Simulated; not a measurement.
## SrPd2Ge2: a fit and a missing row

SrPd2Ge2, I4/mmm, a = 4.452 Å, c = 10.307 Å. The structure is a Materials Project entry; whether it is the stable form wasn't checked. The program: PBE, PAW, 420 eV, Γ-centred 12×12×12 mesh on 5 atoms, Gaussian smearing 0.10 eV; no spin polarisation. Shape and atoms are relaxed at each volume; pressure is positive in compression.

| V (Å³/atom) | P (GPa) |
| --- | --- |
| 18.591 | 9.16 |
| 19.204 | 5.51 |
| 19.817 | 2.48 |
| 20.429 | 0.01 |
| 21.042 | -2.00 |
| 21.655 | ? |
| 22.472 | -5.09 |

Problem. Take V0 = 20.429 Å³/atom, count pressures from its P0 = 0.01 GPa, fit the third-order Birch–Murnaghan form to the other rows, and predict the missing pressure.

Solution. With the Eulerian strain f = ½[(V0/V)^(2/3) − 1] and y = (P − P0)/[3f(1 + 2f)^(5/2)], the form is the line y = B0 + 1.5 B0 (B0′ − 4) f. Rows (f, y): 0.03243, 80.4; 0.02104, 78.6; 0.01024, 76.4; -0.00976, 72.1; -0.03078, 64.7. Means f = 0.004634, y = 74.440; Σ(Δf)² = 0.002535, ΣΔfΔy = 0.6235; the slope is their ratio. y = 73.30 + 246.0 f GPa, so B0 = 73.3 GPa and B0′ = 4 + 2 × (246.0)/(3 × 73.30) = 6.24. At V = 21.655, f = -0.01905, y = 68.61 and P = -3.55 GPa. The run gave -3.58 GPa, so the fit is 0.03 GPa too high, within the rms miss on the fitted rows (0.06 GPa).

Wall times with 5 atoms in the input, where recorded: PBE fixed-volume relaxation (6 runs), 2.2 to 2.6 min each; PBE cell relaxation, 2.9 min. They ran on one thread (processor not recorded). The times give a sense of scale, and aren't a controlled comparison. The program was a development build.
